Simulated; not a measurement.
# Cu3PdN: from the listed structure to its properties, part 2 of 2

The task, for Cu3PdN: relax cell and atoms, compute bands, density of states and charges and compare with the cell as listed.

DFT PBE, scalar-relativistic, plane waves, PAW.

## (5) Static run: bands, density of states and charges

File input.yaml:

```yaml
crystal:
  lattice:
    - [3.8848204103, 0.0, 0.0]
    - [0.0, 3.8848204103, 0.0]
    - [0.0, 0.0, 3.8848204103]
  atoms:
    - { symbol: Cu, position: [0.5, 0.0, 0.0] }
    - { symbol: Cu, position: [0.0, 0.5, 0.0] }
    - { symbol: Cu, position: [0.0, 0.0, 0.5] }
    - { symbol: Pd, position: [0.5, 0.5, 0.5] }
    - { symbol: "N", position: [0.0, 0.0, 0.0] }
basis:
  ecutwfc: 420
kpoints:
  mp_grid: { grid: [10, 10, 10] }
  band_path:
    path:
      - [[0.0, 0.0, 0.0], [0.0, 0.5, 0.0], [0.5, 0.5, 0.0], [0.0, 0.0, 0.0], [0.5, 0.5, 0.5], [0.0, 0.5, 0.0]]
      - [[0.5, 0.5, 0.5], [0.5, 0.5, 0.0]]
    npoints: 14
hamiltonian:
  xc: pbe
scf:
  occupations: { method: gaussian, width: 0.1 }
  n_extra_bands: 12
output:
  forces: true
  stress: true
  eigenvalues: true
  populations: true
  dos: { projected: true, de: 0.02, nscf_kmesh: { grid: [15, 15, 15] } }
  bader: true
  write_density: true
  write_potential: true
  elf: true
  volumetric_format: npy
```

Launch:

```console
$ dft run input.yaml --threads 1 --pin off --max-ram 2560MiB --backend cpu --events-out ev --progress --plain --runs-dir out
```

The program printed:

```text
Warning: RAYON_NUM_THREADS=1 ignored (pool sized by the plan → 1); use --threads N
scf.n_extra_bands = 12 over 40 filled bands (N_el = 80.0): the run solves 52 bands
Engine: dft, aarch64-unknown-linux-gnu
Pseudopotentials: kind: paw
Pseudopotential: Cu, paw, valence charge 19, recommended cutoff 420 eV (normal), Cu.paw
Pseudopotential: Pd, paw, valence charge 18, recommended cutoff 420 eV (normal), Pd.paw
Pseudopotential: N, paw, valence charge 5, recommended cutoff 420 eV (normal), N.paw
Functional definition: PBE
  parameter kappa = 0.804
  parameter beta = 0.06672455060314922
  exchange = pbe_x(kappa = kappa, mu = beta*pi^2/3)
  correlation = pbe_c(beta = beta)
Crystal: 5 atoms, lattice volume = 58.629 Å³
Basis set: ecut = 420 eV, 1189 PW (Γ), exchange–correlation on 54×54×54 points (8 copies of the dense FFT grid, shifted against one another)
Bands: 52, of which v1, the nominal top of the filled ones, is band 40 counted from 1 (39 counted from 0)
Symmetry: 48 space group operations
Space group: Pm-3m (ITA 221), of the structure as read, at distance tolerance 3.9e-5 Å
k-points: 56 of 1000
Non-local potential: Cu, projectors of the file, l = 0: 3, l = 1: 2, l = 2: 3, l = 3: 1
Non-local potential: Pd, projectors of the file, l = 0: 2, l = 1: 2, l = 2: 2, l = 3: 1
Non-local potential: N, projectors of the file, l = 0: 2, l = 1: 2, l = 2: 1
PAW form: soft (Blöchl's): semilocal exchange-correlation on the pseudo side does not see the compensation charge
PAW one-centre angular grid: Cu, 590 points (default); XC on 64 Gauss nodes
PAW one-centre angular grid: Pd, 590 points (default); XC on 64 Gauss nodes
PAW one-centre angular grid: N, 110 points (default); XC on 64 Gauss nodes
Initial density: superposition of atomic densities (neutral atoms: chi_scale 0, normalization atom), corrected by the library's trained network
Initial wavefunctions: pseudopotential atomic-orbital guess
Functional: x = pbe(κ = 0.804, μ = 0.2195149727645171), c = pbe(β = 0.06672455060314922)
SCF iter   1: F=—  HF=-27231.786254 eV  |F-HF|=—  |Δ(HF+E_count)|=         —  Δρ=7.42e-3  dr2=1.65e-2  ethr=1.77e-3  ⟨swp⟩=5.4  Hψ=10809  notcnv=0  defer=66
preconditioner: auto → Kerker (q_TF=auto, 2.873 Å⁻¹)  [metal: Δε(μ)=0.061 eV  Ē_g=12.195 eV  σ=0.100 eV  W_gap=0.33  n_scr=26 (ndim 8)  ℏωp=33.6 eV  f_vac=0.000  D(μ)=0.58/eV (n_scr^D=0)]
SCF iter   2: F=—  HF=-27231.783085 eV  |F-HF|=—  |Δ(HF+E_count)|=   3.17e-3  Δρ=2.30e-3  dr2=1.40e-3  ethr=2.06e-5  ⟨swp⟩=2.0  Hψ=4875  notcnv=0  defer=106
SCF iter   3: F=—  HF=-27231.782859 eV  |F-HF|=—  |Δ(HF+E_count)|=   2.26e-4  Δρ=1.34e-3  dr2=6.78e-4  ethr=1.76e-6  ⟨swp⟩=1.6  Hψ=3345  notcnv=0  defer=106
SCF iter   4: F=—  HF=-27231.782739 eV  |F-HF|=—  |Δ(HF+E_count)|=   1.20e-4  Δρ=2.18e-4  dr2=2.85e-5  ethr=8.48e-7  ⟨swp⟩=1.4  Hψ=2675  notcnv=0  defer=106
SCF iter   5: F=—  HF=-27231.782636 eV  |F-HF|=—  |Δ(HF+E_count)|=   1.02e-4  Δρ=8.91e-5  dr2=7.32e-6  ethr=3.56e-8  ⟨swp⟩=2.1  Hψ=3866  notcnv=0  defer=106
SCF iter   6: F=—  HF=-27231.782635 eV  |F-HF|=—  |Δ(HF+E_count)|=   1.34e-6  Δρ=2.37e-5  dr2=8.48e-7  ethr=9.15e-9  ⟨swp⟩=2.2  Hψ=3969  notcnv=0  defer=106
SCF iter   7: F=-27231.782635 eV  HF=-27231.782635 eV  |F-HF|=4.40e-8  |Δ(HF+E_count)|=   1.54e-7  Δρ=8.52e-6  dr2=6.98e-8  ethr=1.25e-10  ⟨swp⟩=11.0  Hψ=21080  notcnv=0
SCF 1 converged in 7 iterations: F = -27231.782635 eV  dr2 = 6.98e-8
NSCF: frozen V_eff on 86 k-points
NSCF: frozen V_eff on 120 k-points
SCF converged after 7 iterations
Free energy (F): -27231.782635 eV
Harris-Foulkes:  -27231.782635 eV  (|F-HF|=4.40e-8)
Internal energy: -27231.779880 eV  (E = F + TS)
E sigma→0 (E₀):  -27231.781257 eV
Entropy (-TS):   -0.002755 eV (-0.551 meV/atom)
Fermi energy:    16.606796 eV
--- Per-component energies (eV) ---
  E_band       = -1276.112038
  E_kinetic    = 1542.028001
  E_local      = -14871.377923  (includes V_loc(G=0)·N_el)
  E_nonlocal   = 1435.501960
  E_hartree    = 6477.160799
  E_xc         = -495.960310
  E_vxc        = -632.837319  (∫ρ·V_xc dr)
  E_paw        = -8866.449596  (= ΣΔE_a)
  E_vpaw       = -1703.745544  (= ΣTr[D̂ρ^β])
  E_aug_tail   = 0.001454  (compensation charges beyond the density's cutoff)
  E_ewald      = -12452.684266
  E_smearing   = -0.002755  (= −TS)
  E_closure    = -0.000000  (closes the sum)
  Σ components = -27231.782635   (vs F -27231.782635, Δ=0.00e0)
--- Forces (eV/Å), atoms counted from 1 ---
  atom   1  Cu     0.00000000    -0.00000000     0.00000000
  atom   2  Cu     0.00000000     0.00000000    -0.00000000
  atom   3  Cu     0.00000000    -0.00000000    -0.00000000
  atom   4  Pd     0.00000000    -0.00000000     0.00000000
  atom   5  N     -0.00000000     0.00000000     0.00000000
  max |Σ_I F_I| component: 1.65e-28 eV/Å
--- Stress (GPa, compression-positive) ---
        0.008050       0.000000       0.000000
       -0.000000       0.008050       0.000000
        0.000000       0.000000       0.008050
  P = ⅓ Tr σ = 0.0080 GPa (0.080 kbar)
--- Band table (eV; the first three rows and the last of 56) ---
  k-point 0: bands = ["-96.5119", "-96.5071", "-96.5071", "-67.2410", "-54.1175", "-54.1175", "-54.1175", "-53.7693", "-53.7693", "-53.7693", "-53.7660", "-53.7660", "-53.7660", "-33.0098", "-33.0098", "-33.0098", "-0.3049", "9.7896", "11.5199", "11.5199", "11.5199", "11.6398", "11.6398", "11.9485", "11.9485", "11.9485", "13.2294", "13.2294", "13.2294", "13.5175", "13.5175", "14.2143", "14.2143", "14.2143", "14.3134", "15.0323", "15.0323", "15.5825", "15.5825", "15.5825", "16.4285", "21.2502", "21.2502", "21.2502", "22.3043", "22.3043", "26.7632", "26.7632", "26.7632", "28.9875", "31.7366", "31.7366"]
  k-point 1: bands = ["-96.5118", "-96.5072", "-96.5070", "-67.2410", "-54.1174", "-54.1174", "-54.1174", "-53.7693", "-53.7692", "-53.7692", "-53.7661", "-53.7661", "-53.7660", "-33.0102", "-33.0098", "-33.0098", "-0.2694", "9.7991", "11.1787", "11.3443", "11.3443", "11.6919", "11.7383", "11.9773", "12.1247", "12.1247", "13.1991", "13.2633", "13.2633", "13.5203", "13.6410", "14.2143", "14.2442", "14.2442", "14.2894", "15.0115", "15.0541", "15.4854", "15.4854", "15.5792", "16.5475", "20.4926", "21.3426", "21.3426", "22.2701", "23.0631", "26.4947", "26.6438", "26.6438", "29.3042", "31.6899", "31.8683"]
  k-point 2: bands = ["-96.5115", "-96.5074", "-96.5070", "-67.2409", "-54.1173", "-54.1173", "-54.1172", "-53.7695", "-53.7690", "-53.7690", "-53.7664", "-53.7664", "-53.7660", "-33.0111", "-33.0098", "-33.0098", "-0.1735", "9.6524", "10.8334", "11.0827", "11.0827", "11.8386", "11.8472", "12.0608", "12.3886", "12.3886", "13.1116", "13.3535", "13.3535", "13.5260", "13.7437", "14.2145", "14.2171", "14.3291", "14.3291", "14.9576", "15.0853", "15.2359", "15.2359", "15.5708", "16.8375", "19.4869", "21.5580", "21.5580", "22.1739", "24.1883", "25.9352", "26.4006", "26.4006", "30.1479", "31.4317", "31.5709"]
  k-point 55: bands = ["-96.5086", "-96.5086", "-96.5086", "-67.2407", "-54.1459", "-54.1022", "-54.1022", "-53.7809", "-53.7809", "-53.7809", "-53.7553", "-53.7553", "-53.7553", "-33.0125", "-33.0125", "-33.0125", "0.8993", "8.5655", "8.5655", "8.5655", "12.0550", "12.2586", "12.2586", "12.2586", "13.1746", "13.1746", "13.1746", "13.4275", "13.4275", "14.2059", "14.2059", "14.2059", "14.6166", "14.6166", "14.6166", "15.3459", "15.3459", "15.7715", "15.7715", "15.7715", "16.8610", "16.8610", "16.8610", "20.5451", "24.5112", "24.5112", "24.5112", "25.5745", "32.3188", "32.3188", "33.5608", "33.5608"]
--- Löwdin populations: 5 sites ---
  site symbol       q [e]
     0     Cu     18.5032
     1     Cu     18.5032
     2     Cu     18.5032
     3     Pd     17.6648
     4      N      6.1210
  spilling = 0.008808 (of n_electrons = 80.000000)
--- Bader charges: 5 sites ---
  site symbol  charge [e]  shift [e]
     0     Cu      0.5203     0.0038
     1     Cu      0.5203     0.0038
     2     Cu      0.5203     0.0038
     3     Pd     -0.3645     0.0006
     4      N     -1.1963     0.0121
  estimated error of the sums over rays = 5.9e-4 e
```

It took 68 s on 1 thread of Arm Neoverse V1, shared host; peak memory 0.43 GiB.

Site by site:

```csv
atom,Löwdin electrons,Bader charge (e),Bader volume (Å³)
Cu1,18.50,+0.52,10.7
Cu2,18.50,+0.52,10.7
Cu3,18.50,+0.52,10.7
Pd4,17.66,-0.36,17.9
N5,6.12,-1.20,8.6
```

The Löwdin counts miss 0.70 of the 80 electrons, which the atomic orbitals do not span, so they are no charges.

From bands.tsv, the levels nearest the Fermi level at the path's corners, in eV from the Fermi level:

| point | band 37 | band 38 | band 39 | band 40 | band 41 | band 42 | band 43 | band 44 |
| --- | --- | --- | --- | --- | --- | --- | --- | --- |
| Γ | -1.57 | -1.02 | -1.02 | -1.02 | -0.18 | 4.64 | 4.64 | 4.64 |
| X | -1.82 | -1.78 | -1.66 | -1.06 | 0.32 | 1.89 | 5.27 | 5.30 |
| M | -1.80 | -1.80 | -1.79 | -1.26 | 0.16 | 3.39 | 3.39 | 4.39 |
| Γ | -1.57 | -1.02 | -1.02 | -1.02 | -0.18 | 4.64 | 4.64 | 4.64 |
| R | -1.26 | -0.83 | -0.83 | -0.83 | 0.25 | 0.25 | 0.25 | 3.94 |
| X | -1.82 | -1.78 | -1.66 | -1.06 | 0.32 | 1.89 | 5.27 | 5.30 |
| R | -1.26 | -0.83 | -0.83 | -0.83 | 0.25 | 0.25 | 0.25 | 3.94 |
| M | -1.80 | -1.80 | -1.79 | -1.26 | 0.16 | 3.39 | 3.39 | 4.39 |

Counts of states by energy window (eV from the Fermi level), total and by projection:

```
from  to  total  Cu 4s  Cu 3d  Pd 4d  N 2p
  -8  -7   3.04   0.63   0.75   0.07  1.52
  -7  -6   2.24   0.21   0.68   0.07  1.19
  -6  -5   1.58   0.24   0.66   0.08  0.55
  -5  -4   6.63   0.46   4.59   1.34  0.10
  -4  -3  12.52   0.18  10.55   1.52  0.09
  -3  -2   9.45   0.11   7.38   1.68  0.16
  -2  -1   9.45   0.28   3.79   4.58  0.59
  -1   0   1.06   0.05   0.39   0.31  0.23
   0   1   1.21   0.12   0.30   0.08  0.15
   1   2   1.66   0.21   0.34   0.05  0.38
   2   3   1.57   0.37   0.18   0.04  0.28
   3   4   1.12   0.30   0.07   0.02  0.18
   4   5   0.85   0.16   0.02   0.02  0.04
   5   6   2.02   0.80   0.03   0.04  0.08
```

Below -8 eV lie 34 or so more states.

Density in a lattice plane of the grid's cell (edges 3.88 and 3.88 Å, at 0.000 of the third edge), which holds Cu and N.

Ten even steps from '0' (0.08 e/Å³) to '9' (70.06 e/Å³):
```
000000000125652100000000
000000000011211000000000
000000000000000000000000
000000000000000000000000
000000000000000000000000
000000000000000000000000
000000000000000000000000
211000000000000000000011
652100000000000000000125
973100000000000000000137
652100000000000000000125
211000000000000000000011
000000000000000000000000
000000000000000000000000
000000000000000000000000
000000000000000000000000
000000000000000000000000
000000000011211000000000
000000000125652100000000
000000000137973100000000
```
Columns run along the first of these edges and rows up along the second, over one cell in 24 and 20 even steps from the bottom left corner. Atoms in the plane (fractional): Cu at (0.50, 0.00), Cu at (0.00, 0.50), N at (0.00, 0.00).

ELF in the same plane.

Values, 12 rows by 12 columns:
```
0.46 0.68 0.73 0.25 0.18 0.43 0.65 0.43 0.18 0.25 0.73 0.68
0.77 0.73 0.55 0.21 0.15 0.22 0.25 0.22 0.15 0.21 0.55 0.73
0.29 0.25 0.21 0.17 0.14 0.15 0.16 0.15 0.14 0.17 0.21 0.25
0.20 0.18 0.15 0.14 0.17 0.18 0.18 0.18 0.17 0.14 0.15 0.18
0.65 0.43 0.22 0.15 0.18 0.19 0.19 0.19 0.18 0.15 0.22 0.43
0.92 0.65 0.25 0.16 0.18 0.19 0.18 0.19 0.18 0.16 0.25 0.65
0.65 0.43 0.22 0.15 0.18 0.19 0.19 0.19 0.18 0.15 0.22 0.43
0.20 0.18 0.15 0.14 0.17 0.18 0.18 0.18 0.17 0.14 0.15 0.18
0.29 0.25 0.21 0.17 0.14 0.15 0.16 0.15 0.14 0.17 0.21 0.25
0.77 0.73 0.55 0.21 0.15 0.22 0.25 0.22 0.15 0.21 0.55 0.73
0.46 0.68 0.73 0.25 0.18 0.43 0.65 0.43 0.18 0.25 0.73 0.68
0.00 0.46 0.77 0.29 0.20 0.65 0.92 0.65 0.20 0.29 0.77 0.46
```
Columns run along the first of these edges and rows up along the second, over one cell in 12 and 12 even steps from the bottom left corner. Atoms in the plane (fractional): Cu at (0.50, 0.00), Cu at (0.00, 0.50), N at (0.00, 0.00).

Both are smooth fields of the valence electrons: close to the nuclei they are not physical.

Maxima of ELF outside the ion cores: 0.81 in the shell around N, 0.6 Å from N.

## (6) The cell as listed, for comparison

File input.yaml:

```yaml
crystal:
  lattice:
    - [3.878729, 0.0, 0.0]
    - [0.0, 3.878729, 0.0]
    - [0.0, 0.0, 3.878729]
  atoms:
    - { symbol: Cu, position: [0.5, 0.0, 0.0] }
    - { symbol: Cu, position: [0.0, 0.5, 0.0] }
    - { symbol: Cu, position: [0.0, 0.0, 0.5] }
    - { symbol: Pd, position: [0.5, 0.5, 0.5] }
    - { symbol: "N", position: [0.0, 0.0, 0.0] }
basis:
  ecutwfc: 420
kpoints:
  mp_grid: { grid: [10, 10, 10] }
hamiltonian:
  xc: pbe
scf:
  occupations: { method: gaussian, width: 0.1 }
output:
  forces: true
  stress: true
  eigenvalues: true
  populations: true
```

Launch:

```console
$ dft run input.yaml --threads 1 --pin off --max-ram 2560MiB --backend cpu --events-out ev --progress --plain --runs-dir out
```

The program printed, cut to the lines that bear on the results:

```text
Warning: RAYON_NUM_THREADS=1 ignored (pool sized by the plan → 1); use --threads N
[...]
[... 5 set-up lines as earlier in the session ...]
[...]
Crystal: 5 atoms, lattice volume = 58.354 Å³
Basis set: ecut = 420 eV, 1189 PW (Γ), exchange–correlation on 54×54×54 points (8 copies of the dense FFT grid, shifted against one another)
Bands: 48, of which v1, the nominal top of the filled ones, is band 40 counted from 1 (39 counted from 0)
[... 2 set-up lines as earlier in the session ...]
k-points: 56 of 1000
[...]
SCF converged after 7 iterations
Free energy (F): -27231.781879 eV
[...]
E sigma→0 (E₀):  -27231.780492 eV
Entropy (-TS):   -0.002773 eV (-0.555 meV/atom)
Fermi energy:    16.714146 eV
[...]
--- Forces (eV/Å), atoms counted from 1 ---
  atom   1  Cu    -0.00000000    -0.00000000     0.00000000
  atom   2  Cu     0.00000000    -0.00000000    -0.00000000
  atom   3  Cu     0.00000000     0.00000000    -0.00000000
  atom   4  Pd     0.00000000     0.00000000     0.00000000
  atom   5  N      0.00000000    -0.00000000    -0.00000000
[...]
--- Stress (GPa, compression-positive) ---
        0.774629       0.000000       0.000000
        0.000000       0.774629       0.000000
        0.000000       0.000000       0.774629
  P = ⅓ Tr σ = 0.7746 GPa (7.746 kbar)
--- Band table (eV; the first three rows and the last of 56) ---
[...]
--- Löwdin populations: 5 sites ---
  site symbol       q [e]
     0     Cu     18.5024
     1     Cu     18.5024
     2     Cu     18.5024
     3     Pd     17.6649
     4      N      6.1213
  spilling = 0.008832 (of n_electrons = 80.000000)
```

It took 12 s on 1 thread of Arm Neoverse V1, shared host; peak memory 0.4 GiB.

By site:

| atom | Löwdin electrons |
| --- | --- |
| Cu1 | 18.50 |
| Cu2 | 18.50 |
| Cu3 | 18.50 |
| Pd4 | 17.66 |
| N5 | 6.12 |

The Löwdin counts miss 0.71 of the 80 electrons, which the atomic orbitals do not span, so they are no charges.

## (7) The same system, input altered

input.yaml, as its differences from that of step 6:

```diff
@@ -16,9 +16,9 @@
 hamiltonian:
-  xc: pbe
+  xc: scan0x
 scf:
   occupations: { method: gaussian, width: 0.1 }
+  max_iter: 80
 output:
   forces: true
+  eigenvalues: true
   stress: true
-  eigenvalues: true
-  populations: true
```

Launch:

```console
$ dft run input.yaml --threads 1 --pin off --max-ram 2560MiB --backend cpu --events-out ev --progress --plain --runs-dir out
```

The program printed:

```text
Error: YAML parse error: error: line 17 column 7: hamiltonian.xc: unknown variant `scan0x`, expected one of `lda`, `lda-pw`, `pw92`, `pbe`, `pbesol`, `rpbe`, `revpbe`, `blyp`, `pbe0`, `revpbe0`, `b3lyp`, `b3lyp5`, `hse06`, `wpbeh`, `hiss`, `lc_wpbe`, `cam_b3lyp`, `hf`, `r2scan`, `r2scanh`, `r2scan0`, `r2scan50`
  --> <input>:17:7
   |
15 |   mp_grid: { grid: [10, 10, 10] }
16 | hamiltonian:
17 |   xc: scan0x
   |       ^ hamiltonian.xc: unknown variant `scan0x`, expected one of `lda`, `lda-pw`, `pw92`, `pbe`, `pbesol`, `rpbe`, `revpbe`, `blyp`, `pbe0`, `revpbe0`, `b3lyp`, `b3lyp5`, `hse06`, `wpbeh`, `hiss`, `lc_wpbe`, `cam_b3lyp`, `hf`, `r2scan`, `r2scanh`, `r2scan0`, `r2scan50`
18 | scf:
19 |   occupations: { method: gaussian, width: 0.1 }
   |
```

Wall time 0.01 s (1 thread of Arm Neoverse V1, shared host); peak memory 0.05 GiB.

## (8) Diagnosis

Nothing was computed: the input was turned down at the start. It says: «line 17 column 7: hamiltonian.xc: unknown variant `scan0x`, expected one of `lda`, `lda-pw`, `pw92`, `pbe`, `pbesol`, `rpbe`, `revpbe`, `blyp`, ...»

Look at the input: hamiltonian.xc is scan0x. The functional or method isn't one that the program knows by that name.

The cure: set hamiltonian.xc to pbe. Any name on the list would pass the check; a listed functional of a like name need not be the same functional.

## (9) Outcome

The summary covers parts 1 to 2. Changes of volume or cell count from the first structure of part 1.

| quantity | value |
| --- | --- |
| relaxed cell | a = 3.885 Å, b = 3.885 Å, c = 3.885 Å, α = 90.00°, β = 90.00°, γ = 90.00° |
| space group (0.01 Å) | Pm-3m (No. 221) |
| volume | 11.73 Å³/atom |
| formation energy (elements from runs with the same settings, not shown) | +0.12 eV/atom |
| gap | none (metal) |
| states at the Fermi level | 0.10 per eV per cell |
| Bader charges | Cu +0.52, Pd -0.36, N -1.20 e |
| listed cell | 0.2 meV/atom above the relaxed cell, 0.8 GPa, gap none (metal) |
| step 4, run with mp_grid.grid [5, 5, 5], occupations.method tetrahedron_uncorrected, mixing.algorithm broyden, mixing.beta 0.2, width left out (against step 3) | -1.9 meV/atom; a gap of 0.28 eV opens on the mesh |
| step 7, run with xc scan0x (against step 6) | refused |

**Reading.** The volume hardly moved (+0.5 %). There is no gap at this level. Of the projected weight within 0.25 eV of the Fermi level, the largest part is Cu 3d (41 %) and Pd 4d (23 %). Bader charges reach 1.2 e, so charge transfer in this metal is strong. Held at the listed cell, the crystal is under 0.8 GPa and lies 0.2 meV/atom higher.
